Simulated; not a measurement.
The calculation used DFT PBE+D3(BJ), scalar-relativistic, plane waves, PAW. All cells share a 420 eV cutoff and Γ-centred k meshes spaced at most about 0.3 Å⁻¹ (about 0.25 or finer for metals, 2π included). No spin polarisation.

These are static total energies at zero pressure.

Question: Order these relaxed structures of PdCl2 by energy, lowest first, with the energy over the lowest of them.
A.

```cif
data_structure
_symmetry_space_group_name_H-M 'P2_1/c'
_symmetry_Int_Tables_number 14
_cell_length_a 5.4504
_cell_length_b 3.9584
_cell_length_c 6.4551
_cell_angle_alpha 90.000
_cell_angle_beta 107.171
_cell_angle_gamma 90.000
_cell_volume 133.06
loop_
_atom_site_label
_atom_site_type_symbol
_atom_site_symmetry_multiplicity
_atom_site_Wyckoff_symbol
_atom_site_fract_x
_atom_site_fract_y
_atom_site_fract_z
_atom_site_occupancy
Pd1 Pd 2 c 0.00000 0.00000 0.50000 1
Cl1 Cl 4 e 0.25688 0.25479 0.31611 1
```

B.

```cif
data_structure
_symmetry_space_group_name_H-M 'P4/mmm'
_symmetry_Int_Tables_number 123
_cell_length_a 2.9700
_cell_length_b 2.9700
_cell_length_c 7.8050
_cell_angle_alpha 90.000
_cell_angle_beta 90.000
_cell_angle_gamma 90.000
_cell_volume 68.85
loop_
_atom_site_label
_atom_site_type_symbol
_atom_site_symmetry_multiplicity
_atom_site_Wyckoff_symbol
_atom_site_fract_x
_atom_site_fract_y
_atom_site_fract_z
_atom_site_occupancy
Pd1 Pd 1 a 0.00000 0.00000 0.00000 1
Cl1 Cl 2 g 0.00000 0.00000 0.28354 1
```

C.

```cif
data_structure
_symmetry_space_group_name_H-M 'Pnnm'
_symmetry_Int_Tables_number 58
_cell_length_a 3.7057
_cell_length_b 10.9365
_cell_length_c 3.3984
_cell_angle_alpha 90.000
_cell_angle_beta 90.000
_cell_angle_gamma 90.000
_cell_volume 137.73
loop_
_atom_site_label
_atom_site_type_symbol
_atom_site_symmetry_multiplicity
_atom_site_Wyckoff_symbol
_atom_site_fract_x
_atom_site_fract_y
_atom_site_fract_z
_atom_site_occupancy
Pd1 Pd 2 b 0.00000 0.00000 0.50000 1
Cl1 Cl 4 g 0.85406 0.86438 0.00000 1
```

Answer: A (0 meV/atom), C (37 meV/atom), B (456 meV/atom). Forms: A P2_1/c; C Pnnm; B P4/mmm. Counting Cl atoms around Pd (those within 1.25 times the shortest such distance or 1.15 times the sum of covalent radii): A has Pd 4; C has Pd 4; B has Pd 2. Origin: A, reached from a Materials Project cell; B, invented; C, reached from a cell as deposited in COD, among other starts.

Cells relaxed within their symmetry can be saddle points. Some candidate types were left out of the draw beforehand, so a known form may be missing.
